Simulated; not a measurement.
# All-electron card of LaN

```
La N
1.0
     0.00000    2.64500    2.64500
     2.64500    0.00000    2.64500
     2.64500    2.64500    0.00000
La N
1 1
Direct
  0.00000 0.00000 0.00000
  0.50000 0.50000 0.50000
```

Atoms are numbered in the order listed.

The cell is COD entry 1537959, as deposited and not checked against the literature; nothing was relaxed.

Spin–orbit coupling is left out, though it moves levels of the heavy atoms by tenths of an eV or more.

Levels of theory: DFT, PBE, all-electron LAPW, scalar-relativistic; DFT, PBE, PAW with the program's default frozen-core files, scalar-relativistic.

For LAPW: a Γ-centred 8×8×8 k mesh, Fermi–Dirac smearing of 0.01 eV, basis error target 1 meV/atom, no spin polarisation. PAW takes a cutoff of 420 eV at this cell. The runs share mesh, smearing and spin set-up. Values come from LAPW unless marked.

* Density of states at the Fermi level (0.2 eV bin): 0.01 states/eV per cell
* Löwdin charges (with 0.03 e of the cell spilling out of the atomic basis, so their sizes and signs hang on that basis): La1 0.72, N2 -0.68 e
* Volume per atom: 124.9 bohr³

(1) Bader charges (from the PAW run): what does the calculation give?

(2) Give the computed value. Band gap.

(3) Predict this quantity. Pressure at this cell.

Results:

(1) La1 +1.72, N2 -1.72 e.

(2) None at this level of theory (metallic, semimetallic, or a small gap that the functional closes).

(3) 1.40 GPa.

Time and hardware: of two timed runs behind this (inputs of 2 atoms), the shorter needed 7.9 s of wall time and the longer 10 s, on one thread (processor not recorded). The program was a development build.
